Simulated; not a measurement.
**YZn: pressure against volume**

The task here is to estimate one member of a computed series from the others.

Method: DFT PBEsol, scalar-relativistic.

## The structure to begin with

The structure is cubic, space group Pm-3m (No. 221). Conventional cell: a = 3.562 Å, b = 3.562 Å, c = 3.562 Å, α = 90.00°, β = 90.00°, γ = 90.00°. Y (site symmetry m-3m) has 8 Zn at 3.09 Å as nearest neighbours. Zn (site symmetry m-3m) is surrounded by 8 Y at 3.09 Å.

Coordinates:

```
CELL_PARAMETERS angstrom
3.56237 0.00000 0.00000
0.00000 3.56237 0.00000
0.00000 0.00000 3.56237
ATOMIC_POSITIONS crystal
Y 0.00000 0.00000 0.00000
Zn 0.50000 0.50000 0.50000
```

Structure from a Materials Project entry, not relaxed further.

Atoms are numbered in the order of the input: Y1, Zn2.

The first run:

The input, input.yaml:

```yaml
crystal:
  lattice:
    - [3.5142205299, 0.0, 0.0]
    - [0.0, 3.5142205299, 0.0]
    - [0.0, 0.0, 3.5142205299]
  atoms:
    - { symbol: "Y", position: [0.0, 0.0, 0.0] }
    - { symbol: Zn, position: [0.5, 0.5, 0.5] }
kpoints:
  mp_grid: { grid: [10, 10, 10] }
scf:
  occupations: { method: fermi_dirac, width: 0.05 }
hamiltonian:
  xc: pbesol
  pseudopotentials: { kind: all_electron, lapw: { basis_error: 0.0005 } }
output:
  forces: true
  stress: true
  eigenvalues: true
```

The run is started by

```console
> dft run input.yaml --threads 1 --pin off --max-ram 2048MiB --backend cpu --events-out ev --progress --plain --runs-dir out
```

Among the steps run: Volume × 0.96, LAPW; Volume × 0.96, PAW; Volume × 0.96, crystal datasets; Volume × 0.98, LAPW; Volume × 0.98, PAW; Volume × 1.02, LAPW; Volume × 1.02, PAW; Volume × 1.04, LAPW; Volume × 1.04, PAW; Volume × 1.04, crystal datasets.

One table of the session follows, with a row left open; its other results are not shown here.

| method | volume (Å³/atom) | pressure (GPa) |
| --- | --- | --- |
| LAPW | 21.700 | 0.40 |
| LAPW | 22.152 | -0.94 |
| LAPW | 22.604 | -2.16 |
| LAPW | 23.056 | -3.26 |
| LAPW | 23.508 | -4.25 |
| PAW | 21.700 | ? |
| PAW | 22.152 | -0.93 |
| PAW | 22.604 | -2.15 |
| PAW | 23.056 | -3.25 |
| PAW | 23.508 | -4.24 |
| crystal datasets | 21.700 | 0.40 |
| crystal datasets | 22.604 | -2.16 |
| crystal datasets | 23.508 | -4.25 |

Estimate the missing values for PAW, 21.700.

The run gave: pressure (GPa): 0.41. In the column «pressure (GPa)» it is the highest.

Caveats from the session: Warnings in the runs' records: gradients without spin orbit, crystal datasets made.

Cost: 13 timed runs behind this (inputs of 2 atoms) took 6.3 to 42 s of wall time each (median 21 s), on one thread of Arm Neoverse N1. The hosts were shared with other jobs. The program was a development build.
